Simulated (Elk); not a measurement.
Input of an Elk 11.2.3 (patched build) run:

run.py

```python
from ase import Atoms
from dftd3.ase import DFTD3
from dftd4.ase import DFTD4
from ase.calculators.elk import ELK, ElkProfile

atoms = Atoms(['Ta', 'Ta', 'P', 'P'],
              cell=[[-1.6650000000, 1.6650000000, 5.6950000000],
                    [1.6650000000, -1.6650000000, 5.6950000000],
                    [1.6650000000, 1.6650000000, -5.6950000000]],
              scaled_positions=[[0.7500000000, 0.2500000000, 0.5000000000],
                                [0.0000000000, 0.0000000000, 0.0000000000],
                                [0.2500000000, 0.7500000000, 0.5000000000],
                                [0.5000000000, 0.5000000000, 0.0000000000]],
              pbc=True)
params = {
    'tasks': [[0]],
    'xctype': 22,
    'ngridk': [9, 9, 9],
    'rgkmax': 10.0,
    'gmaxvr': 20.0,
    'lmaxapw': 10,
    'lmaxo': 10,
    'nrmtscf': 1.5,
    'nxlo': 2,
    'lorbcnd': True,
    'nempty': 8,
    'epspot': 1e-06,
    'epsengy': 1e-05,
    'maxscl': 120,
    'stype': 3,
    'swidth': 0.001837466,
    'tforce': True,
}
atoms.calc = ELK(profile=ElkProfile(command="elk", sppath="./"), directory=".", **params)
print("forces (eV/A)")
print(atoms.get_forces().round(5))
print("energy (eV)", atoms.get_potential_energy())
for name, calc in [('D3', DFTD3(method='pbesol', damping='d3zero')), ('D3(BJ)', DFTD3(method='pbesol', damping='d3bj')), ('D4', DFTD4(method='pbesol'))]:
    copy = atoms.copy()
    copy.calc = calc
    print("dispersion", name, "energy (eV)", copy.get_potential_energy())
print("Fermi level (eV)", atoms.calc.get_fermi_level())
```

Potentials or basis: APW+lo converged.

Launch:

```sh
$ OMP_NUM_THREADS=4 python run.py
```

Question: Predict the equilibrium volume.

Answer: 16.79 Å³/atom (rough: see the caveat).

Question: Predict the bulk modulus at fixed shape and positions.

Answer: 174 GPa (rough).

Energy against volume, from the lowest point:
```tsv
volume (Å³/atom)	energy (meV/atom)
14.841	150.98
15.156	102.31
15.472	64.26
15.788	35.85
16.104	16.20
16.419	4.49
16.735	0.00
```

Caveat: the minimum lies near or beyond the end of the volumes run; the cell was scaled at fixed shape and fractional positions, which overstates the stiffness of a crystal with free parameters, most of all of layers and chains. The run has no spin-orbit coupling, so splittings on Ta are missing.

Timing: the PBEsol equation of state behind this (4 atoms in its input) took 59 min of wall time on 4 threads of Arm Neoverse V1. The host was shared with other jobs.
